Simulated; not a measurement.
Runs of the program on EuS. Symmetry: Fm-3m, No. 225, cubic system. The conventional cell has a = 5.957 Å, b = 5.957 Å, c = 5.957 Å, α = 90.00°, β = 90.00°, γ = 90.00°. Eu (site symmetry m-3m) is surrounded by 6 S at 2.98 Å. S (site symmetry m-3m) is surrounded by 6 Eu at 2.98 Å.

```csv
task,level,spin,cell,k mesh,cutoff (eV),smearing,points for each segment of the path,gap on the mesh (eV),pressure (GPa),moment (μB)
single point,PBE,"collinear, ferromagnetic start",as given,8 × 8 × 8,420,gaussian 0.014 eV,-,none,-2.5,6.99
single point,PBE,"collinear, ferromagnetic start",as given,8 × 8 × 8,420,gaussian 0.023 eV,-,none,-2.5,6.99
single point,PBE,"collinear, ferromagnetic start",as given,8 × 8 × 8,420,gaussian 0.018 eV,-,none,-2.5,6.99
band structure,r2SCAN,"non-collinear, ferromagnetic start, SOC",as given,6 × 6 × 6,500,fermi-dirac 0.05 eV,14,none,-2.5,6.95
single point,PBE,"collinear, ferromagnetic start",as given,8 × 8 × 8,420,gaussian 0.028 eV,-,none,-2.5,6.99
band structure,RPBE,"collinear, ferromagnetic start",as given,8 × 8 × 8,420,fermi-dirac 0.05 eV,14,none,-0.2,6.99
relaxation of cell and atoms,PBEsol,"collinear, ferromagnetic start",relaxed,8 × 8 × 8,420,fermi-dirac 0.05 eV,-,-,0.0,(a)
single point,PBE,"collinear, ferromagnetic start",as given,8 × 8 × 8,420,gaussian 0.027 eV,-,none,-2.5,6.99
```

Alike in all rows: potentials or basis built-in PAW.

Q: Estimate the missing entries.

A: (a) 6.92.

Caveats: a cell with one magnetic atom can't hold antiferromagnetic order, which such compounds often take; without U or exact exchange the f levels are misplaced, which can close gaps and shift moments and volumes; spin-orbit coupling is left out, which moves the levels of the heavy elements (some runs); the PAW data sets come from PBE, with cores solved anew for the run's functional, which leaves a small shift of forces and pressure (some runs); the magnetic or orbital state may not be the lowest (some runs); the plane-wave basis is chosen anew once the cell has moved, so the energies of steps on either side of that aren't comparable (some runs).

A k mesh can miss the band edges, and rows without SOC leave out spin-orbit coupling on Eu.

A gap of «none» marks a metal or a gap under the smearing width.

Wall time of the runs with 2 atoms in the input: PBE single point (5 runs), 2.8 to 3.4 s each; RPBE band structure, 5.7 s; PBEsol cell relaxation, 11 s; r2SCAN band structure with spin-orbit coupling, 86 s. They ran on 2 threads of Arm Neoverse V1 or Arm Neoverse V2. Launch command: `dft run input.yaml --threads 2 --pin off --max-ram 5632MiB --backend cpu --events-out ev --progress --plain --runs-dir out`. This isn't a like-for-like benchmark. The hosts were shared with other jobs. The program was a development build.
